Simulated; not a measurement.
B$_{6}$P: excitons and shallow donors from band masses and screening

All numbers below come from DFT r2SCAN, scalar-relativistic, plane waves, PAW.

Plane waves to 500 eV, a k mesh through Γ of 6×6×6 on the computed 14-atom cell and Gaussian smearing (0.02 eV); no spin polarisation.

Relaxed cell: R-3m, a = 5.980 Å, b = 5.980 Å, c = 11.829 Å, α = 90.00°, β = 90.00°, γ = 120.00°, 14 atoms in the primitive cell. Whether it is the stable form of this composition wasn't checked.

The calculation gives a Kohn–Sham gap of 2.67 eV, an electron mass of 0.361 mₑ and a hole mass of 0.582 mₑ (harmonic means over x, y, z and over the bands degenerate at each edge), and ε∞ = 7.63 (independent particles, mean of the diagonal). Masses and screening differ among the axes, which the isotropic model averages.

Task: Estimate the binding energy and radius of a Wannier–Mott exciton and of a shallow donor, and say whether the hydrogenic model can hold.

Result: The reduced mass is μ = mₙmₕ/(mₙ + mₕ) = 0.223 mₑ, with mₙ and mₕ the band masses. With E_b = 13.606 eV × μ/ε² and a = 0.529 Å × ε/μ (μ in mₑ) the exciton has E_b = 52 meV and a = 18.1 Å. For a donor μ is the electron mass: 84 meV and 11.2 Å. The exciton's radius is 3 times the shortest lattice vector (5.24 Å), so the continuum picture is reasonable. In a polar crystal the ions screen too, so a state bound more weakly than an optical phonon feels the larger static constant, which lowers the energy and widens the orbit. The other way, the small Kohn–Sham gap and the missing local fields make ε∞ too large and the masses tend to be too light, which underbinds. The edges lie at different points of the zone, so the exciton is indirect.

Cost: 4 runs of about 11 core-minutes in all, on Intel Xeon Processor @ 2.70GHz (shared hosts).